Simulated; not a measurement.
# Sensitivity of the gradients in Na₃BP₂ to the input

Cell: a computed structure from the Materials Project (it need not be an observed phase), taken as it stands.

Space group P2_1/c (No. 14); a = 7.0092, b = 9.3055, c = 9.1605 Å, β = 110.92°.

| site | Wyckoff | site symmetry | x | y | z |
| --- | --- | --- | --- | --- | --- |
| Na1 | 4e | 1 | 0.7362 | 0.2866 | 0.8176 |
| Na2 | 4e | 1 | 0.2433 | 0.0693 | 0.9780 |
| Na5 | 4e | 1 | 0.7783 | 0.9729 | 0.6112 |
| B | 4e | 1 | 0.2248 | 0.1713 | 0.6822 |
| P17 | 4e | 1 | 0.4467 | 0.4386 | 0.2317 |
| P21 | 4e | 1 | 0.9973 | 0.2755 | 0.6353 |

One atom of each set is listed.

Reference run. The numbers come from a DFT calculation (PBE, plane waves and PAW, scalar-relativistic, 420 eV cutoff, Γ-centred 4×3×4 k-points, Fermi–Dirac smearing 0.02 eV).

Q: The input is changed as follows: `kpoints.mp_grid.shift`: not typed → [0.5, 0.5, 0.5]; `kpoints.mp_grid.grid`: [4, 3, 4] → [1, 1, 1]. What happens to V_zz (10²¹ V/m²) and η?

A: 

```
site  V_zz reference  η reference  V_zz changed  η changed
 Na1            0.40         0.47          0.64       0.65
 Na2           -0.86         0.89         -0.91       0.89
 Na5           -0.74         0.34         -0.85       0.15
   B           -2.88         0.07         -3.05       0.12
 P17            1.47         0.26          2.00       0.64
 P21           -1.06         0.85          1.79       0.45
```

The largest change of V_zz along a kept axis is on P17, from 1.47 to 2.00. The whole tensor moves most on P21, by 1.87 along its most changed direction. In per cent, |V_zz| changes by +7 to +15 on Na, +6 on B, +36 on P (all sites that start above 0.5, bar those whose gradient vanishes or changes sign or whose main axis turns by over 40°). Where |V_zz| stays above 0.1 and the axes keep their order, η moves most on Na5, from 0.34 to 0.15. On P17 V_xx and V_yy change places (or their axes turn by over 50°), so the two values of η hide a larger change. On P21 the largest principal value lies along another axis in the second run, so the two V_zz can't be compared directly. SCF iterations: 7 and 8. In the changed run the k-mesh is coarser than the standard one, so its values aren't converged ones.

Time and hardware: of two timed runs behind this (inputs of 24 atoms), the shorter took 4.9 s of wall time and the longer 60 s, on one thread of Intel Xeon 6975P-C (Granite Rapids). Launch command: `dft run input.yaml --threads 1 --pin off --max-ram 2560MiB --backend cpu --events-out ev --progress --plain --runs-dir out`. The hosts were shared, so the times are rough. The program was a development build.
